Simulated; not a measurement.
# Stability checks on a candidate for Mn₃Si

It was relaxed at this level from a cell as deposited in COD.

The calculation used DFT PBE, scalar-relativistic, plane waves, PAW. Plane waves to 420 eV, a 14×14×14 mesh through Γ for the 4-atom cell and 0.10 eV Gaussian smearing; collinear spin.

```
Mn Si
1.0
     0.00000    2.82113    2.82113
     2.82113    0.00000    2.82113
     2.82113    2.82113    0.00000
Mn Si
3 1
Direct
  0.50000 0.50000 0.50000
  0.25000 0.25000 0.25000
  0.75000 0.75000 0.75000
  0.00000 0.00000 0.00000
```

Formation energies are uncorrected and refer to the elements' standard structures at the same level.

Question: These tests were run: energy against the elements; phonons at Γ; elastic tensor. What do they show?

Answer:

```
                       test                        result
energy against the elements                 −0.31 eV/atom
               phonons at Γ  lowest optical mode 226 cm⁻¹
             elastic tensor      least eigenvalue 120 GPa
```

It fails none of these tests. Competing phases weren't compared here. Phonons away from Γ weren't computed.

Another magnetic order may lie lower. The run for the phonons used a 14×14×14 k mesh and Gaussian smearing of 0.20 eV. The run for the elastic tensor used a 14×14×14 k mesh and Gaussian smearing of 0.20 eV. The cell carries site moments Mn -2.4, 0.7 (×2) μB.

Wall times, where recorded: PBE single point (4 atoms), 27 s; PBE cell relaxation (2 runs, 4 atoms), 91 s to 3.4 min each; PBE phonon run, 16 min; PBE elastic-constant run (4 atoms), 20 min. They ran on one thread of Intel Xeon at 2.5 GHz (Skylake/Cascade Lake). This isn't a like-for-like benchmark. The hosts were shared, and the program was a development build.
